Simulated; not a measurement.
Crystal: SrCu2As2.

```
Sr As Cu
1.0
    -2.09277    2.09277    5.41093
     2.09277   -2.09277    5.41093
     2.09277    2.09277   -5.41093
Sr As Cu
1 2 2
Direct
  0.00000 0.00000 0.00000
  0.37027 0.37027 0.00000
  0.62973 0.62973 0.00000
  0.75000 0.25000 0.50000
  0.25000 0.75000 0.50000
```

The cell is a database's computed one.

```yaml
Program: an electronic-structure code
Task: relaxation of cell and atoms
Functional: PBEsol
Potentials_or_basis: built-in PAW
Cutoff: "420 eV (not typed: the program's choice for these potentials)"
k_mesh: 7 × 7 × 7
Occupations: fermi-dirac, width 0.05 eV
Spin: no spin polarisation
```

At the start: volume 18.96 Å³/atom.

**Question.** Where does the relaxation end?

**Answer.** It ends after 7 steps and the volume is 18.45 Å³/atom (-2.7 %); space group I4/mmm (No. 139, to 0.05 Å).

The path:
| step | energy change (eV) | largest force (eV/Å) | volume (Å³) |
| --- | --- | --- | --- |
| 1 | 0.0000 | 0.0389 | 94.79 |
| 2 | -0.0215 | 0.1140 | 92.01 |
| 3 | -0.0236 | 0.0500 | 92.09 |
| 4 | -0.0249 | 0.0036 | 92.17 |
| 5 | -0.0249 | 0.0150 | 92.27 |
| 6 | -0.0249 | 0.0005 | 92.27 |
| 7 | -0.0243 | 0.0004 | 92.27 |

Final structure:
```xyz
5
Lattice="-2.0536 2.0536 5.4694 2.0536 -2.0536 5.4694 2.0536 2.0536 -5.4694" Properties=species:S:1:pos:R:3 pbc="T T T"
Sr    0.0000    0.0000    0.0000
As    0.0000    0.0000    4.0551
As    0.0000    0.0000    6.8836
Cu    0.0000    2.0536    2.7347
Cu    2.0536    0.0000    2.7347
```

Caveat: the plane-wave basis is chosen anew once the cell has moved, so the energies of steps on either side of that aren't comparable; the PAW data sets come from PBE, with cores solved anew for the run's functional, which leaves a small shift of forces and pressure.

Timing: the PBEsol cell relaxation behind this (5 atoms in its input) needed 43 s on 2 threads of Arm Neoverse V1, with a peak memory of 0.48 GiB. Launch command: `dft run input.yaml --threads 2 --pin off --max-ram 5632MiB --backend cpu --events-out ev --progress --plain --runs-dir out`. The host was shared, and the program was a development build.
